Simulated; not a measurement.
# Property card for Fe3Si

Method: DFT PBE, scalar-relativistic, plane waves, PAW.

Cutoff 420 eV; k points 14×14×14 on the computed 4-atom cell (Γ-centred); Gaussian smearing, width 0.10 eV; collinear spin from starting moments 2.78 1.45 1.45 0 μB.

The structure is relaxed at this level of theory with its symmetry kept. Whether it is the stable form of this composition wasn't checked.

```cif
data_structure
_symmetry_space_group_name_H-M 'Fm-3m'
_symmetry_Int_Tables_number 225
_cell_length_a 5.6019
_cell_length_b 5.6019
_cell_length_c 5.6019
_cell_angle_alpha 90.000
_cell_angle_beta 90.000
_cell_angle_gamma 90.000
_cell_volume 175.80
loop_
_atom_site_label
_atom_site_type_symbol
_atom_site_symmetry_multiplicity
_atom_site_Wyckoff_symbol
_atom_site_fract_x
_atom_site_fract_y
_atom_site_fract_z
_atom_site_occupancy
Fe1 Fe 4 b 0.50000 0.00000 0.00000 1
Fe2 Fe 8 c 0.25000 0.75000 0.75000 1
Si1 Si 4 a 0.00000 0.00000 0.00000 1
```

Task: Formation energy from the elements' standard states (uncorrected)?

Result: -0.316 eV/atom.

Task: Density of states at the Fermi level?

Result: 2.57 states/eV per cell.

Task: Löwdin character within 0.5 eV of the Fermi level?

Result: Fe 3d 91 %.

Task: Bader charges (e)?

Result: Fe (1 in the cell) 0.25, Fe (2 in the cell) -0.13, Si (1 in the cell) 0.01.

Task: Total moment?

Result: 5.00 μB per cell.

Task: Site moments (μB; atoms counted from 1 over the whole cell)?

Result: Fe (atom 1) 2.53, Fe (atom 2) 1.32, Fe (atom 3) 1.32, Si (atom 4) -0.06.

Only parallel moments were tried here.

Only this magnetic start was tried.

Cost: 1 run of about 1.5 core-minutes, on Arm Neoverse V2 (shared hosts).